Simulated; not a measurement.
# SrTiO3: the cell at several levels of theory

How does the equilibrium cell of SrTiO3, database structure depend on the functional? It is relaxed with PBE, r2SCAN and PBEsol.

The runs shown are made with an electronic-structure code. PAW datasets, plane waves, zero pressure. Spin-unpolarised throughout; all numbers are computed.

**Experimental background.**

From “Influence of Metal Oxide Particles on Bandgap of 1D Photocatalysts Based on SrTiO3/PAN Fibers”, 2020, pmc:7559362, for a powder of SrTiO3: lattice constant a 3.9036 Å.

The results are compared with them further down.

**1. Starting point**

Space group Pm-3m (No. 221), cubic; conventional cell a = 3.913 Å, 11.98 Å³ an atom. Near Sr stand 12 O at 2.77 Å; near Ti stand 6 O at 1.96 Å; near O stand 2 Ti at 1.96 Å and 4 Sr at 2.77 Å.

The structure in full:

```cif
data_structure
_symmetry_space_group_name_H-M 'P 1'
_symmetry_Int_Tables_number 1
_cell_length_a 3.9127
_cell_length_b 3.9127
_cell_length_c 3.9127
_cell_angle_alpha 90.000
_cell_angle_beta 90.000
_cell_angle_gamma 90.000
_cell_volume 59.90
loop_
_atom_site_label
_atom_site_type_symbol
_atom_site_fract_x
_atom_site_fract_y
_atom_site_fract_z
_atom_site_occupancy
Sr1 Sr 0.00000 0.00000 0.00000 1
Ti1 Ti 0.50000 0.50000 0.50000 1
O1 O 0.50000 0.00000 0.50000 1
O2 O 0.50000 0.50000 0.00000 1
O3 O 0.00000 0.50000 0.50000 1
```

**2. PBE: cell and atoms**

Input file input.yaml:

```yaml
crystal:
  lattice:
    - [3.91270131, 0.0, 0.0]
    - [0.0, 3.91270131, 0.0]
    - [0.0, 0.0, 3.91270131]
  atoms:
    - { symbol: Sr, position: [0.0, 0.0, 0.0] }
    - { symbol: Ti, position: [0.5, 0.5, 0.5] }
    - { symbol: O, position: [0.5, 0.0, 0.5] }
    - { symbol: O, position: [0.5, 0.5, 0.0] }
    - { symbol: O, position: [0.0, 0.5, 0.5] }
kpoints:
  mp_grid: { grid: [6, 6, 6] }
hamiltonian:
  xc: pbe
scf:
  occupations: { method: fermi_dirac, width: 0.02 }
relax:
  f_tol: 0.005
  cell: {}
output:
  write_density: true
  write_potential: true
  elf: true
  volumetric_format: npy
```

On the command line:

```
$ dft run input.yaml --threads 4 --pin off --max-ram 6451MiB --backend cpu --events-out ev --progress --plain --runs-dir out
```

The log of the run:

```text
Warning: RAYON_NUM_THREADS=4 ignored (pool sized by the plan → 4); use --threads N
Engine: dft, x86_64-unknown-linux-gnu
Pseudopotentials: kind: paw
Pseudopotential: Sr, paw, valence charge 10, recommended cutoff 420 eV (normal), Sr.paw
Pseudopotential: Ti, paw, valence charge 12, recommended cutoff 420 eV (normal), Ti.paw
Pseudopotential: O, paw, valence charge 6, recommended cutoff 420 eV (normal), O.paw
Functional definition: PBE
  parameter kappa = 0.804
  parameter beta = 0.06672455060314922
  exchange = pbe_x(kappa = kappa, mu = beta*pi^2/3)
  correlation = pbe_c(beta = beta)
Crystal: 5 atoms, lattice volume = 59.900 Å³
Basis set: ecut = 420 eV, 1189 PW (Γ), exchange–correlation on 54×54×54 points (8 copies of the dense FFT grid, shifted against one another)
Bands: 25, of which v1, the nominal top of the filled ones, is band 20 counted from 1 (19 counted from 0)
Symmetry: 48 space group operations
Space group: Pm-3m (ITA 221), of the structure as read, at distance tolerance 3.9e-5 Å
k-points: 20 of 216
Non-local potential: Sr, projectors of the file, l = 0: 3, l = 1: 2, l = 2: 2
Non-local potential: Ti, projectors of the file, l = 0: 3, l = 1: 2, l = 2: 3, l = 3: 1
Non-local potential: O, projectors of the file, l = 0: 2, l = 1: 2, l = 2: 1
PAW form: soft (Blöchl's): semilocal exchange-correlation on the pseudo side does not see the compensation charge
PAW one-centre angular grid: Sr, 110 points (default); XC on 64 Gauss nodes
PAW one-centre angular grid: Ti, 590 points (default); XC on 64 Gauss nodes
PAW one-centre angular grid: O, 110 points (default); XC on 64 Gauss nodes
Initial density: superposition of atomic densities (neutral atoms: chi_scale 0, normalization atom), corrected by the library's trained network
Initial wavefunctions: pseudopotential atomic-orbital guess
Functional: x = pbe(κ = 0.804, μ = 0.2195149727645171), c = pbe(β = 0.06672455060314922)
SCF iter   1: F=—  HF=-7754.473883 eV  |F-HF|=—  |Δ(HF+E_count)|=         —  Δρ=1.97e-3  dr2=1.32e-3  ethr=1.77e-3  ⟨swp⟩=7.5  Hψ=2666  notcnv=0
preconditioner: auto → Resta (q_TF=auto, 2.551 Å⁻¹)  ε∞=5.6  [insulator: Δε(μ)=1.857 eV  Ē_g=12.212 eV  σ=0.020 eV  W_gap=1.00  n_scr=18 (ndim 8)  ℏωp=26.3 eV  f_vac=0.000  D(μ)=0.00/eV (n_scr^D=0)  ε∞_Penn≈5.6]
SCF iter   2: F=—  HF=-7754.476249 eV  |F-HF|=—  |Δ(HF+E_count)|=   2.37e-3  Δρ=9.18e-4  dr2=2.16e-4  ethr=3.29e-6  ⟨swp⟩=3.4  Hψ=1132  notcnv=0  defer=9
SCF iter   3: F=—  HF=-7754.476368 eV  |F-HF|=—  |Δ(HF+E_count)|=   1.19e-4  Δρ=2.31e-4  dr2=1.95e-5  ethr=5.41e-7  ⟨swp⟩=2.5  Hψ=700  notcnv=0  defer=11
SCF iter   4: F=—  HF=-7754.475755 eV  |F-HF|=—  |Δ(HF+E_count)|=   6.13e-4  Δρ=6.46e-5  dr2=2.99e-6  ethr=4.87e-8  ⟨swp⟩=2.0  Hψ=874  notcnv=0  defer=10
SCF iter   5: F=—  HF=-7754.475754 eV  |F-HF|=—  |Δ(HF+E_count)|=   2.07e-7  Δρ=2.32e-5  dr2=4.56e-7  ethr=7.46e-9  ⟨swp⟩=1.9  Hψ=512  notcnv=0  defer=10
SCF iter   6: F=-7754.475754 eV  HF=-7754.475754 eV  |F-HF|=2.94e-8  |Δ(HF+E_count)|=   4.50e-8  Δρ=5.26e-6  dr2=3.81e-8  ethr=2.50e-10  ⟨swp⟩=9.7  Hψ=3423  notcnv=0
SCF 1 converged in 6 iterations: F = -7754.475754 eV  dr2 = 3.81e-8
relax step   1: F+E_penalty+E_count = -7754.47575427 eV  Δ(F+E_penalty+E_count) = +0.000e0 eV  max|allowed force component| = 1.487e-29 eV/Å  Δτ_max = 0.0000 Å  P = +3.221 GPa  Ω = 59.900 Å³  (6 SCF iters, dr2 threshold 1.00e-7 eV, accepted)
Crystal: 5 atoms, lattice volume = 60.876 Å³
Basis set: ecut = 420 eV, 1213 PW (Γ), exchange–correlation on 54×54×54 points (8 copies of the dense FFT grid, shifted against one another)
Initial density: handed on by an earlier stage of this run
Initial wavefunctions: those handed on with the density
iter 1 solved again at ethr=4.67e-6 eV; its pass at ethr=3.10e-3 eV (dr2=1.87e-3 eV) is discarded
SCF iter   1: F=—  HF=-7754.483636 eV  |F-HF|=—  |Δ(HF+E_count)|=         —  Δρ=2.09e-3  dr2=2.00e-3  ethr=4.67e-6  ⟨swp⟩=2.0  Hψ=2690  notcnv=0
preconditioner: auto → Resta (q_TF=auto, 2.544 Å⁻¹)  ε∞=5.6  [insulator: Δε(μ)=1.824 eV  Ē_g=12.105 eV  σ=0.020 eV  W_gap=1.00  n_scr=18 (ndim 8)  ℏωp=26.1 eV  f_vac=0.000  D(μ)=0.00/eV (n_scr^D=0)  ε∞_Penn≈5.6]
SCF iter   2: F=—  HF=-7754.483269 eV  |F-HF|=—  |Δ(HF+E_count)|=   3.67e-4  Δρ=6.69e-4  dr2=2.21e-4  ethr=4.67e-6  ⟨swp⟩=2.0  Hψ=785  notcnv=0
SCF iter   3: F=—  HF=-7754.482633 eV  |F-HF|=—  |Δ(HF+E_count)|=   6.36e-4  Δρ=2.43e-4  dr2=3.13e-5  ethr=5.53e-7  ⟨swp⟩=2.1  Hψ=757  notcnv=0
iter 4 did not close the SCF: its close was put off for the readings that it lacked (scf_convergence_deferred on its scf_iter line)
SCF iter   4: F=-7754.482641 eV  HF=-7754.482641 eV  |F-HF|=4.44e-7  |Δ(HF+E_count)|=   7.95e-6  Δρ=4.10e-5  dr2=4.35e-7  ethr=7.83e-8  ⟨swp⟩=3.0  Hψ=976  notcnv=0
iter 5 did not close the SCF: its close was put off for the readings that it lacked (scf_convergence_deferred on its scf_iter line)
SCF iter   5: F=-7754.482641 eV  HF=-7754.482641 eV  |F-HF|=3.91e-8  |Δ(HF+E_count)|=   5.16e-7  Δρ=7.94e-6  dr2=3.34e-8  ethr=1.09e-9  ⟨swp⟩=2.0  Hψ=762  notcnv=0
SCF iter   6: F=-7754.482641 eV  HF=-7754.482641 eV  |F-HF|=2.27e-9  |Δ(HF+E_count)|=   4.67e-8  Δρ=1.77e-6  dr2=2.30e-9  ethr=8.35e-11  ⟨swp⟩=6.6  Hψ=3186  notcnv=0
SCF 2 converged in 6 iterations: F = -7754.482641 eV  dr2 = 2.30e-9
relax step   2: F+E_penalty+E_count = -7754.48264131 eV  Δ(F+E_penalty+E_count) = -6.887e-3 eV  max|allowed force component| = 5.343e-29 eV/Å  Δτ_max = 0.0000 Å  P = +0.233 GPa  Ω = 60.876 Å³  energy of the carried Pulay correction = -3.511e-3 eV  (6 SCF iters, dr2 threshold 5.00e-7 eV, accepted)
Crystal: 5 atoms, lattice volume = 60.954 Å³
iter 1 solved again at ethr=2.95e-8 eV; its pass at ethr=3.10e-3 eV (dr2=1.18e-5 eV) is discarded
SCF iter   1: F=—  HF=-7754.483059 eV  |F-HF|=—  |Δ(HF+E_count)|=         —  Δρ=1.49e-4  dr2=9.73e-6  ethr=2.95e-8  ⟨swp⟩=2.0  Hψ=2614  notcnv=0
preconditioner: auto → Resta (q_TF=auto, 2.543 Å⁻¹)  ε∞=5.6  [insulator: Δε(μ)=1.839 eV  Ē_g=12.104 eV  σ=0.020 eV  W_gap=1.00  n_scr=18 (ndim 8)  ℏωp=26.1 eV  f_vac=0.000  D(μ)=0.00/eV (n_scr^D=0)  ε∞_Penn≈5.6]
SCF iter   2: F=—  HF=-7754.482423 eV  |F-HF|=—  |Δ(HF+E_count)|=   6.36e-4  Δρ=6.27e-5  dr2=1.93e-6  ethr=2.43e-8  ⟨swp⟩=2.0  Hψ=900  notcnv=0
SCF iter   3: F=—  HF=-7754.482422 eV  |F-HF|=—  |Δ(HF+E_count)|=   1.02e-7  Δρ=1.67e-5  dr2=1.44e-7  ethr=4.82e-9  ⟨swp⟩=2.6  Hψ=759  notcnv=0
iter 4 did not close the SCF: its close was put off for the readings that it lacked (scf_convergence_deferred on its scf_iter line)
SCF iter   4: F=-7754.482423 eV  HF=-7754.482423 eV  |F-HF|=1.98e-9  |Δ(HF+E_count)|=   4.45e-8  Δρ=5.28e-6  dr2=1.67e-8  ethr=3.60e-10  ⟨swp⟩=2.4  Hψ=760  notcnv=0
iter 5 did not close the SCF: its close was put off for the readings that it lacked (scf_convergence_deferred on its scf_iter line)
SCF iter   5: F=-7754.482423 eV  HF=-7754.482423 eV  |F-HF|=1.82e-11  |Δ(HF+E_count)|=   8.82e-9  Δρ=1.40e-6  dr2=7.45e-10  ethr=4.18e-11  ⟨swp⟩=2.0  Hψ=795  notcnv=0
SCF iter   6: F=-7754.482423 eV  HF=-7754.482423 eV  |F-HF|=1.82e-12  |Δ(HF+E_count)|=  3.06e-10  Δρ=3.37e-7  dr2=7.03e-11  ethr=1.86e-12  ⟨swp⟩=5.3  Hψ=2708  notcnv=0
SCF 3 converged in 6 iterations: F = -7754.482423 eV  dr2 = 7.03e-11
relax step   3: F+E_penalty+E_count = -7754.48242255 eV  Δ(F+E_penalty+E_count) = +2.188e-4 eV  max|allowed force component| = 8.020e-30 eV/Å  Δτ_max = 0.0000 Å  P = +0.006 GPa  Ω = 60.954 Å³  energy of the carried Pulay correction = -3.787e-3 eV  (6 SCF iters, dr2 threshold 1.36e-7 eV, accepted)
[... 10 lines left out ...]
relax step   4: F+E_penalty+E_count = -7754.48678168 eV  Δ(F+E_penalty+E_count) = -4.359e-3 eV  max|allowed force component| = 6.926e-30 eV/Å  Δτ_max = 0.0000 Å  P = +0.127 GPa  Ω = 60.954 Å³  stress off target by 1.27e-1 GPa  SCF on the basis re-selected at this cell (its energy is not comparable with the rows above)  (6 SCF iters)
[... 13 lines left out ...]
relax step   5: F+E_penalty+E_count = -7754.48664542 eV  Δ(F+E_penalty+E_count) = +1.363e-4 eV  max|allowed force component| = 3.310e-30 eV/Å  Δτ_max = 0.0000 Å  P = +0.004 GPa  Ω = 60.997 Å³  energy of the carried Pulay correction = -1.540e-4 eV  (6 SCF iters, accepted)
iter 1 solved again at ethr=3.59e-7 eV; its pass at ethr=3.10e-3 eV (dr2=1.43e-4 eV) is discarded
SCF iter   1: F=—  HF=-7754.487682 eV  |F-HF|=—  |Δ(HF+E_count)|=         —  Δρ=3.77e-5  dr2=3.40e-7  ethr=3.59e-7  ⟨swp⟩=3.8  Hψ=4036  notcnv=0
preconditioner: auto → Resta (q_TF=auto, 2.543 Å⁻¹)  ε∞=5.6  [insulator: Δε(μ)=1.841 eV  Ē_g=12.100 eV  σ=0.020 eV  W_gap=1.00  n_scr=18 (ndim 8)  ℏωp=26.0 eV  f_vac=0.000  D(μ)=0.00/eV (n_scr^D=0)  ε∞_Penn≈5.6]
SCF iter   2: F=—  HF=-7754.487046 eV  |F-HF|=—  |Δ(HF+E_count)|=   6.36e-4  Δρ=1.58e-5  dr2=4.85e-8  ethr=8.49e-10  ⟨swp⟩=3.0  Hψ=1024  notcnv=0
SCF iter   3: F=—  HF=-7754.487047 eV  |F-HF|=—  |Δ(HF+E_count)|=   2.13e-7  Δρ=1.07e-5  dr2=2.26e-8  ethr=1.21e-10  ⟨swp⟩=1.1  Hψ=501  notcnv=0
SCF iter   4: F=—  HF=-7754.487047 eV  |F-HF|=—  |Δ(HF+E_count)|=   1.77e-7  Δρ=6.03e-7  dr2=1.54e-10  ethr=5.64e-11  ⟨swp⟩=2.0  Hψ=778  notcnv=0
SCF iter   5: F=—  HF=-7754.487047 eV  |F-HF|=—  |Δ(HF+E_count)|=  3.27e-11  Δρ=3.20e-7  dr2=5.46e-11  ethr=1.00e-12  ⟨swp⟩=1.4  Hψ=558  notcnv=0
SCF iter   6: F=-7754.487047 eV  HF=-7754.487047 eV  |F-HF|=2.73e-12  |Δ(HF+E_count)|=  2.82e-11  Δρ=1.28e-7  dr2=6.49e-12  ethr=1.00e-12  ⟨swp⟩=6.0  Hψ=2252  notcnv=0
SCF 6 converged in 6 iterations: F = -7754.487047 eV  dr2 = 6.49e-12
relax step   6: F+E_penalty+E_count = -7754.48704685 eV  Δ(F+E_penalty+E_count) = -4.014e-4 eV  max|allowed force component| = 6.600e-30 eV/Å  Δτ_max = 0.0000 Å  P = +0.006 GPa  Ω = 60.997 Å³  stress off target by 5.59e-3 GPa  SCF on the basis re-selected at this cell (its energy is not comparable with the rows above)  (6 SCF iters)
basis re-selected at this cell: Δ(F+E_penalty+E_count) = -4.014e-4 eV, ΔP = +0.002 GPa vs the last step (what re-selecting the basis moved, of the pressure what is left beyond the Pulay correction that the steps carried, after the strain that the cell walked since its last selection, with what the two solves' SCF thresholds leave and, on support functions, any second-order correction that the steps lacked; it is no measure of the basis error at this ecutwfc). This SCF's stress stands 5.59e-3 GPa from its target on what of the cell is left free (relax.cell.stress_tol is 5.00e-2 GPa) and its largest allowed force component is 6.60e-30 eV/Å (relax.f_tol is 5.00e-3 eV/Å): within both
SCF converged after 6 iterations
Free energy (F): -7754.487047 eV
Harris-Foulkes:  -7754.487047 eV  (|F-HF|=2.73e-12)
Internal energy: -7754.487047 eV  (E = F + TS)
E sigma→0 (E₀):  -7754.487047 eV
Fermi energy:    10.582850 eV
--- Per-component energies (eV) ---
  E_band       = -218.272171
  E_kinetic    = 1045.747593
  E_local      = -2414.608860  (includes V_loc(G=0)·N_el)
  E_nonlocal   = 347.836672
  E_hartree    = 844.074852
  E_xc         = -495.949613
  E_vxc        = -571.535971  (∫ρ·V_xc dr)
  E_paw        = -4213.381961  (= ΣΔE_a)
  E_vpaw       = -313.868727  (= ΣTr[D̂ρ^β])
  E_aug_tail   = 0.007474  (compensation charges beyond the density's cutoff)
  E_ewald      = -2868.213205
  E_smearing   = -0.000000  (= −TS)
  E_closure    = 0.000000  (closes the sum)
  Σ components = -7754.487047   (vs F -7754.487047, Δ=0.00e0)
--- Forces (eV/Å), atoms counted from 1 ---
  atom   1  Sr     0.00000000     0.00000000     0.00000000
  atom   2  Ti     0.00000000     0.00000000    -0.00000000
  atom   3  O     -0.00000000     0.00000000    -0.00000000
  atom   4  O      0.00000000    -0.00000000    -0.00000000
  atom   5  O     -0.00000000    -0.00000000     0.00000000
  max |Σ_I F_I| component: 5.16e-30 eV/Å
--- Stress (GPa, compression-positive) ---
        0.005588       0.000000       0.000000
        0.000000       0.005588       0.000000
        0.000000       0.000000       0.005588
  P = ⅓ Tr σ = 0.0056 GPa (0.056 kbar)
--- Band table (eV; the first three rows and the last of 20) ---
  k-point 0: bands = ["-46.8350", "-23.1298", "-23.0801", "-23.0801", "-23.0801", "-7.6713", "-6.7086", "-6.7086", "-5.1174", "-5.1174", "-5.1174", "6.8672", "6.8672", "6.8672", "8.5274", "8.5274", "8.5274", "9.3007", "9.3007", "9.3007", "11.5000", "11.5000", "11.5000", "13.8360", "13.8360"]
  k-point 1: bands = ["-46.8347", "-23.1637", "-23.0794", "-23.0794", "-23.0566", "-7.6859", "-6.7071", "-6.6995", "-5.1067", "-5.1067", "-4.9528", "6.5276", "6.8555", "6.8555", "8.2010", "8.2010", "8.3103", "8.5659", "9.1570", "9.1570", "11.5373", "12.0487", "12.0487", "13.8394", "14.5574"]
  k-point 2: bands = ["-46.8342", "-23.2097", "-23.0781", "-23.0781", "-23.0312", "-7.7964", "-6.6812", "-6.5479", "-5.0850", "-5.0850", "-4.6827", "5.8049", "6.8511", "6.8511", "7.5895", "7.6389", "7.6389", "7.9298", "8.9965", "8.9965", "11.6146", "12.9392", "12.9392", "13.8443", "15.5604"]
  k-point 19: bands = ["-46.8317", "-23.1373", "-23.1373", "-23.1373", "-23.0756", "-6.3861", "-6.3861", "-6.3861", "-5.3593", "-5.3593", "-5.3593", "5.0880", "5.5859", "5.5859", "6.0057", "6.0057", "6.0057", "9.6593", "9.6593", "9.6593", "13.9960", "13.9960", "13.9960", "16.5425", "16.5425"]
--- Relaxed structure (4 steps of the walk, 4 accepted, 2 SCFs on fresh bases) ---
  F+E_penalty+E_count = -7754.48704685 eV   max|allowed force component| = 6.600e-30 eV/Å   (the final SCF, on the basis selected at the relaxed cell)
  cell:  # Å, volume = 60.9971 Å³
    - [3.936435139780953, -3.209883240645393e-34, 4.49383653690355e-34]
    - [-6.419766481290786e-35, 3.936435139780953, 0.0]
    - [4.49383653690355e-34, 0.0, 3.936435139780953]
  atoms:
    - { symbol: Sr, position: [9.325359070131834e-37, -2.5636726025406286e-38, 2.56367259302751e-38] }
    - { symbol: Ti, position: [0.5, 0.5, 0.5] }
    - { symbol: O, position: [0.5, 1.0254690384608345e-37, 0.5] }
    - { symbol: O, position: [0.5, 0.5, -3.845508892992911e-38] }
    - { symbol: O, position: [-5.896446972618456e-37, 0.5, 0.5] }
```

It took 7.9 s on 4 threads of AMD EPYC (Zen 3), shared host; peak memory 0.41 GiB.

The path of the relaxation:

| step | energy change (meV/atom) | largest force (eV/Å) | pressure (GPa) | volume (Å³/atom) |
| --- | --- | --- | --- | --- |
| 1 | 0.0 | 0.0000 | 3.22 | 11.980 |
| 2 | -1.4 | 0.0000 | 0.23 | 12.175 |
| 3 | -1.3 | 0.0000 | 0.01 | 12.191 |
| 4 | -2.2 | 0.0000 | 0.13 | 12.191 |
| 5 | -2.2 | 0.0000 | 0.00 | 12.199 |
| 6 | -2.3 | 0.0000 | 0.01 | 12.199 |

Steps 4, 6 solve the same cell on a plane-wave basis chosen anew, so the energy can jump there without a move.

The table lists every geometry solved, with passes on a fresh basis, whose energies don't compare exactly with the rows above.

|  | before | after | change |
| --- | --- | --- | --- |
| a (Å) | 3.913 | 3.936 | +0.61 % |
| volume (Å³/atom) | 11.980 | 12.199 | +1.83 % |
| shortest distance (Å) | 1.956 | 1.968 | +0.61 % |
| space group | Pm-3m | Pm-3m | same |

Density in a lattice plane of the grid's cell (edges 3.94 and 3.94 Å, at 0.500 of the third edge), which holds Ti and O.

Values in e/Å³, 12 rows by 12 columns:
```
 0.04  0.05  0.10  0.27  1.09  3.47  5.35  3.47  1.09  0.27  0.10  0.05
 0.10  0.10  0.10  0.18  0.51  1.20  1.77  1.20  0.51  0.18  0.10  0.10
 0.33  0.27  0.18  0.16  0.27  0.51  0.68  0.51  0.27  0.16  0.18  0.27
 1.58  1.09  0.51  0.27  0.53  1.78  2.91  1.78  0.53  0.27  0.51  1.09
 5.30  3.47  1.20  0.51  1.78  5.75  8.12  5.75  1.78  0.51  1.20  3.47
 7.66  5.35  1.77  0.68  2.91  8.12 10.02  8.12  2.91  0.68  1.77  5.35
 5.30  3.47  1.20  0.51  1.78  5.75  8.12  5.75  1.78  0.51  1.20  3.47
 1.58  1.09  0.51  0.27  0.53  1.78  2.91  1.78  0.53  0.27  0.51  1.09
 0.33  0.27  0.18  0.16  0.27  0.51  0.68  0.51  0.27  0.16  0.18  0.27
 0.10  0.10  0.10  0.18  0.51  1.20  1.77  1.20  0.51  0.18  0.10  0.10
 0.04  0.05  0.10  0.27  1.09  3.47  5.35  3.47  1.09  0.27  0.10  0.05
 0.03  0.04  0.10  0.33  1.58  5.30  7.66  5.30  1.58  0.33  0.10  0.04
```
Columns run along the first of these edges and rows up along the second, over one cell in 12 and 12 even steps from the bottom left corner. Atoms in the plane (fractional): Ti at (0.50, 0.50), O at (0.50, 1.00), O at (1.00, 0.50).

ELF in the same plane.

Ten even steps from ' ' (0.00) to '@' (0.83):
```
        ..==##%%@@@@%%**++**%%@@@@%%##==..      
        ..::++%%@@@@@@@@%%@@@@@@@@%%++::..      
....      ..--**%%@@@@@@@@@@@@@@%%**--..      ..
==--::........--==****######****==--........::--
####**==::..  ......::::::::::......  ..::==**##
@@@@%%##++--..    ..::--==--::..    ..--++##%%@@
@@@@@@@@##==....::==**##%%##**==::....==##@@@@@@
%%@@@@@@%%++::::==####******####==::::++%%@@@@@@
++**%%@@@@**::--**##++::..::++##**--::**@@@@%%**
::==##@@@@**::--**##==      ==##**--::**@@@@##==
++**%%@@@@**::--**##++::..::++##**--::**@@@@%%**
%%@@@@@@%%++::::==####******####==::::++%%@@@@@@
@@@@@@@@##==....::==**##%%##**==::....==##@@@@@@
@@@@%%##++--..    ..::--==--::..    ..--++##%%@@
####**==::..  ......::::::::::......  ..::==**##
==--::........--==****######****==--........::--
....      ..--**%%@@@@@@@@@@@@@@%%**--..      ..
        ..::++%%@@@@@@@@%%@@@@@@@@%%++::..      
        ..==##%%@@@@%%**++**%%@@@@%%##==..      
        ::==##@@@@@@##==::==##@@@@@@##==::      
```
Columns run along the first of these edges and rows up along the second, over one cell in 24 and 20 even steps from the bottom left corner. Atoms in the plane (fractional): Ti at (0.50, 0.50), O at (0.50, 1.00), O at (1.00, 0.50).

Both are smooth fields of the valence electrons: close to the nuclei they are not physical.

Maxima of ELF outside the ion cores: 0.83 in the shell around O, 0.6 Å from O.

**3. Relaxation with r2SCAN**

The cell of step 2 is the starting point.

Changes to input.yaml since step 2:

```diff
@@ -2,5 +2,5 @@
   lattice:
-    - [3.91270131, 0.0, 0.0]
-    - [0.0, 3.91270131, 0.0]
-    - [0.0, 0.0, 3.91270131]
+    - [3.9364351398, 0.0, 0.0]
+    - [0.0, 3.9364351398, 0.0]
+    - [0.0, 0.0, 3.9364351398]
   atoms:
@@ -14,3 +14,3 @@
 hamiltonian:
-  xc: pbe
+  xc: r2scan
 scf:
```

On the command line:

```
$ dft run input.yaml --threads 4 --pin off --max-ram 6451MiB --backend cpu --events-out ev --progress --plain --runs-dir out
```

The log of the run (excerpt; [...] marks lines left out):

```text
Warning: RAYON_NUM_THREADS=4 ignored (pool sized by the plan → 4); use --threads N
[...]
[... 1 set-up line as earlier in the session ...]
Pseudopotential: Sr, paw, valence charge 10, recommended cutoff 500 eV (meta_gga), Sr.paw
Pseudopotential: Ti, paw, valence charge 12, recommended cutoff 500 eV (meta_gga), Ti.paw
Pseudopotential: O, paw, valence charge 6, recommended cutoff 500 eV (meta_gga), O.paw
Functional definition: r2SCAN
[...]
Crystal: 5 atoms, lattice volume = 60.997 Å³
[...]
  cell:  # Å, volume = 59.6322 Å³
    - [3.9068515432801143, -1.283953296258157e-34, -1.6049416203226966e-34]
    - [-1.283953296258157e-34, 3.9068515432801143, 0.0]
    - [-9.629649721936177e-35, 0.0, 3.9068515432801143]
  atoms:
    - { symbol: Sr, position: [-3.975216215286121e-36, -3.057858627106926e-37, 2.548215522615565e-38] }
    - { symbol: Ti, position: [0.5, 0.5, 0.5] }
    - { symbol: O, position: [0.5, 2.038572418067428e-37, 0.5] }
    - { symbol: O, position: [0.5, 0.5, 8.918754329148584e-38] }
    - { symbol: O, position: [6.115717254277496e-37, 0.5, 0.5] }
```

It took 12 s on 4 threads of AMD EPYC (Zen 3), shared host; peak memory 0.53 GiB.

The steps:

| step | energy change (meV/atom) | largest force (eV/Å) | pressure (GPa) | volume (Å³/atom) |
| --- | --- | --- | --- | --- |
| 1 | 0.0 | 0.0000 | -4.06 | 12.199 |
| 2 | -3.6 | 0.0000 | -0.17 | 11.938 |
| 3 | -3.6 | 0.0000 | 0.01 | 11.926 |
| 4 | -3.5 | 0.0000 | 0.01 | 11.926 |

Step 4 solves the same cell on a plane-wave basis chosen anew, so the energy can jump there without a move.

The table lists every geometry solved, with passes on a fresh basis, whose energies don't compare exactly with the rows above.

```
                       before   after   change
                a (Å)   3.936   3.907  -0.75 %
     volume (Å³/atom)  12.199  11.926  -2.24 %
shortest distance (Å)   1.968   1.953  -0.75 %
          space group   Pm-3m   Pm-3m     same
```

[end of part 1 of 2]
